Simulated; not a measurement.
# BN with Mn replacing B: Gradients and hyperfine constants around a point defect

Defect: Mn replacing B, cell charge -1, 48 atoms; a supercell of BN (space group Fmm2) built from a computed structure from the Materials Project (it need not be an observed phase), with the ions relaxed around the defect (PBE).

```cif
data_structure
_symmetry_space_group_name_H-M 'P 1'
_symmetry_Int_Tables_number 1
_cell_length_a 8.2242
_cell_length_b 7.5051
_cell_length_c 14.8506
_cell_angle_alpha 80.290
_cell_angle_beta 36.846
_cell_angle_gamma 62.865
_cell_volume 454.86
loop_
_atom_site_label
_atom_site_type_symbol
_atom_site_fract_x
_atom_site_fract_y
_atom_site_fract_z
_atom_site_occupancy
Mn1 Mn 0.06822 0.89903 0.32578 1
B2 B 0.02462 0.03996 0.47432 1
B3 B 0.94776 0.97954 0.76395 1
B4 B 0.03413 0.03246 0.97722 1
B5 B 0.96573 0.29935 0.27725 1
B6 B 0.03018 0.36784 0.47728 1
B7 B 0.95795 0.30682 0.76616 1
B8 B 0.03450 0.36621 0.97650 1
B9 B 0.96645 0.63256 0.27747 1
B10 B 0.02475 0.70308 0.47431 1
B11 B 0.94937 0.64531 0.76380 1
B12 B 0.03489 0.69854 0.97712 1
B13 B 0.53232 0.03485 0.22559 1
B14 B 0.46970 0.96336 0.52281 1
B15 B 0.52963 0.03483 0.72675 1
B16 B 0.47243 0.96202 0.02328 1
B17 B 0.53231 0.36646 0.22540 1
B18 B 0.46955 0.30118 0.52278 1
B19 B 0.53350 0.36677 0.72689 1
B20 B 0.46012 0.30411 0.02196 1
B21 B 0.53144 0.70227 0.22195 1
B22 B 0.44974 0.64536 0.51382 1
B23 B 0.53369 0.69900 0.72709 1
B24 B 0.47510 0.63115 0.02380 1
N25 N 0.30238 0.18744 0.10747 1
N26 N 0.36494 0.25627 0.30969 1
N27 N 0.29838 0.19020 0.60536 1
N28 N 0.36683 0.25520 0.80985 1
N29 N 0.30396 0.52033 0.10809 1
N30 N 0.36376 0.59031 0.30824 1
N31 N 0.28113 0.53515 0.59707 1
N32 N 0.36777 0.58777 0.81118 1
N33 N 0.35423 0.82916 0.10623 1
N34 N 0.36371 0.92430 0.30830 1
N35 N 0.28017 0.86899 0.59733 1
N36 N 0.36630 0.92194 0.81039 1
N37 N 0.86707 0.25502 0.06006 1
N38 N 0.81091 0.18947 0.37610 1
N39 N 0.86351 0.25801 0.56059 1
N40 N 0.78619 0.19812 0.85038 1
N41 N 0.87028 0.58726 0.05853 1
N42 N 0.78659 0.53176 0.34950 1
N43 N 0.86353 0.58867 0.56072 1
N44 N 0.78853 0.53032 0.84866 1
N45 N 0.86730 0.92152 0.06049 1
N46 N 0.81108 0.83144 0.37642 1
N47 N 0.86177 0.92481 0.55859 1
N48 N 0.78198 0.86809 0.84726 1
```

Sites (sets of like atoms) are named by element and the number of their first atom in this list.

The defect sits at fractional position (0.0682, 0.8990, 0.3258).

Method: Kohn–Sham DFT, PBE, plane waves and PAW, scalar-relativistic, collinear spin, 420 eV cutoff, Γ-centred 4×3×2 k-points, Fermi–Dirac smearing 0.01 eV, cell charge -1. Start moments as typed (μB): 5 on each Mn, none on the rest.

V_zz is the principal component of the electric field gradient with the largest magnitude, η = (V_xx − V_yy)/V_zz and C_Q = eQV_zz/h.

Moments used: Q(55Mn) = 330.0 mb; Q(14N) = 20.44 mb; Q(11B) = 40.59 mb.

A_iso = (2μ₀/3) g_e μB g_N μN ρ_s(0)/(2S h), the Fermi-contact part, from the all-electron spin density at the nucleus; none is given for heavy atoms that carry spin.

The last gradient column comes from a run on the pure host: its own cell of 2 atoms at the same lattice, PBE, 16×16×16 k-points, ions relaxed with PBE. Small differences can come from the two k-meshes. Its pressure is 3 GPa.

Q: What gradients do the nuclei at and around the defect feel?

A: The cell carries 1 unpaired electron (S = 1/2).

```
site  atoms alike  distance (Å)  V_zz (10²¹ V/m²)     η  C_Q (MHz)  V_zz (η) in the pure host  m (μB)    A_iso (MHz)
  Mn            1          0.00              4.74  0.02       37.8              B 2.80 (0.00)    0.91  -145.5 (55Mn)
 N38            1          1.90             -1.95  0.80     -0.963               -0.22 (0.03)    0.00     -4.7 (14N)
 N46            1          1.90             -1.93  0.78     -0.952               -0.22 (0.03)    0.00     -4.7 (14N)
 N33            1          1.90             -1.85  0.78     -0.916               -0.22 (0.03)   -0.01     -4.6 (14N)
 B10            1          2.30              1.89  0.15       1.86                2.80 (0.00)   -0.01     -1.0 (11B)
  B2            1          2.30              1.90  0.15       1.86                2.80 (0.00)   -0.01     -1.0 (11B)
 B21            1          2.30              1.91  0.14       1.87                2.80 (0.00)   -0.01     -1.0 (11B)
 N30            1          2.32              1.36  0.36      0.673               -0.22 (0.03)    0.00      1.1 (14N)
 N34            1          2.32              1.35  0.39      0.668               -0.22 (0.03)    0.00      1.1 (14N)
 N47            1          2.32              1.38  0.32      0.682               -0.22 (0.03)    0.00      1.1 (14N)
  B9            1          2.86              2.69  0.22       2.64                2.80 (0.00)    0.00      0.1 (11B)
  B5            1          2.86              2.69  0.23       2.64                2.80 (0.00)    0.00      0.1 (11B)
  B4            1          5.31              2.76  0.00       2.71                2.80 (0.00)    0.00      0.1 (11B)
 N32            1          5.53             -0.35  0.25     -0.173               -0.22 (0.03)    0.00      0.1 (14N)
```

The nearest sites are listed, then the nearest (where missing) and the farthest of each element: 14 of 48 sites, with |V_zz| up to 2.75 on the others.

Against the pure host, among the host's own atoms, the gradient tensor moves most on N38 at 1.90 Å, by 2.04 along its most changed direction (V_zz from -0.22 to -1.95, now along another axis); on N32, the farthest listed (5.53 Å), it moves by 0.13. On N38, N46, N33, N30, N34 and N47 the largest value lies along another axis than in the host, so the two V_zz can't be compared directly.

The impurity has 6 N at 1.90–2.32 Å; also 3 B at 2.30 Å. It stands 1.6 Å off the host's site.

The defect repeats with the cell of 48 atoms, so it feels its images. B4 and N32 lie about as near to a second image as to the first, so V_zz and η there (zeros too) aren't those beside a lone defect. The shape of the repeated cell lowers the symmetry of the defect's site from mm2 to 1, so η and the spread among like neighbours partly reflect the cell. A uniform background compensates the cell's charge. With a gap of 1.0 eV on this mesh, small gradients can still move by 0.1 × 10²¹ V/m² or more as the k-mesh gets denser. The run lost most of its start moments on Mn; a state with other moments may lie lower. Semilocal functionals spread defect spins too far and underestimate core polarisation. Measured constants also hold orbital terms, which on transition-metal ions can be as large as the contact part and opposite in sign.

The relaxation (19 steps) took 32 min of wall time (2.1 h of CPU time) and 3.1 GiB at its peak, on 4 threads of Arm Neoverse V1 (aarch64; 8 cores open to the job, memory cap 8.0 GiB, no GPU), a shared host with a load of 0.6 a core.
